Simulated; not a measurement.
AlGaN2: the effect of functional

Crystal: AlGaN2.

```
Ga Al N
1.0
     3.12417    0.00000    0.00000
    -1.56209    2.70561    0.00000
     0.00000    0.00000    5.06269
Ga Al N
1 1 2
Direct
  0.66667 0.33333 0.49717
  0.00000 0.00000 0.99926
  0.00000 0.00000 0.62816
  0.66667 0.33333 0.11180
```

The cell comes from a database or a generator and needn't be the stable form of this composition.

The cell isn't the ideal one: volume scaled by 0.98.

Alike in all runs:

| Quantity | Value |
| --- | --- |
| Program | unnamed code |
| Task | single point |
| Potentials or basis | built-in PAW |
| k mesh | 10 × 10 × 5 |
| Occupations | fermi-dirac, width 0.05 eV |
| Spin | no spin polarisation |

```tsv
functional	cutoff	gap on the mesh (eV)	pressure (GPa)	largest force (eV/Å)
r2SCAN	500 eV (not typed: the program's choice for these potentials)	3.53	3.9	0.08
LDA	420 eV (not typed: the program's choice for these potentials)	?	?	?
PBEsol	420 eV (not typed: the program's choice for these potentials)	2.96	4.3	0.13
```

Question: What does the run with functional LDA give?

Answer: gap on the mesh 3.04 eV; pressure -1.1 GPa; largest force 0.18 eV/Å.

Caveats: odd divisions of the mesh miss points on the zone boundary, where band edges often lie, so the gap on the mesh can be too wide; the PAW data sets come from PBE, with cores solved anew for the run's functional, which leaves a small shift of forces and pressure.

Wall time of the runs with 4 atoms in the input: LDA single point, 2.4 s; PBEsol single point, 3.3 s; r2SCAN single point, 5 s. They ran on one thread of Intel Xeon at 2.3 GHz. Launch command: `dft run input.yaml --threads 1 --pin off --max-ram 3584MiB --backend cpu --events-out ev --progress --plain --runs-dir out`. Each time covers all that its run computed. The hosts were shared with other jobs. The program was a development build.
